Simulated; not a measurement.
**What DFT gives for MgZn$_{2}$**

```
Mg Zn
1.0
     2.56513    4.44293    0.00000
    -2.56513    4.44293    0.00000
     0.00000    0.00000    8.44748
Mg Zn
4 8
Direct
  0.33333 0.33333 0.06681
  0.66667 0.66667 0.56681
  0.33333 0.33333 0.43319
  0.66667 0.66667 0.93319
  0.00000 0.00000 0.00000
  0.00000 0.00000 0.50000
  0.33977 0.83012 0.25000
  0.16988 0.16988 0.75000
  0.83012 0.33977 0.25000
  0.66023 0.16988 0.75000
  0.83012 0.83012 0.25000
  0.16988 0.66023 0.75000
```

Method: PBE, no spin polarisation; PAW, plane waves to 420 eV, 8×8×4 Γ-centred mesh, fermi-dirac occupations (width 0.1 eV), atoms fixed.

- Formation energy: -0.13 eV an atom against the elements' usual phases (free molecules for gases, crystals otherwise, with no correction for O₂ or N₂), so it is bound against them; other compounds may still compete. Relaxing would lower it.
- Contacts: Zn–Zn at 2.52 Å: least valence density 0.30 e/Å³ and ELF 0.32 there. Mg–Zn at 3.00 Å: least valence density 0.12 e/Å³ and ELF 0.14 there. Mg–Mg at 3.10 Å: least valence density 0.09 e/Å³ and ELF 0.33 there. These are pseudo-fields; inside the PAW spheres they differ from the all-electron ones.
- Stress: The pressure is 2.9 GPa (compression positive), so with the atoms held at these fractions the cell would first expand. The principal stresses 1.7, 3.4, 3.4 GPa differ, so its shape would change too.
- Forces: The largest is on Mg1 (and as large on other atoms): 0.13 eV/Å, components (0.00, 0.00, -0.13). It makes 121° with the line to a nearest neighbour, Zn7 at 3.00 Å.
- At the Fermi level: It is a metal, with about 2.5 states/eV a cell as the mean within 0.25 eV of the Fermi level.
- Charges: Bader charges in e: Mg +1.48, Zn -0.81 to -0.71. In the mean Mg gives up most and Zn takes most.

Origin: a database entry at a rescaled volume.

The run behind this (12 atoms in its input) took 1.9 min of wall time on one thread (processor not recorded). The program was a development build.
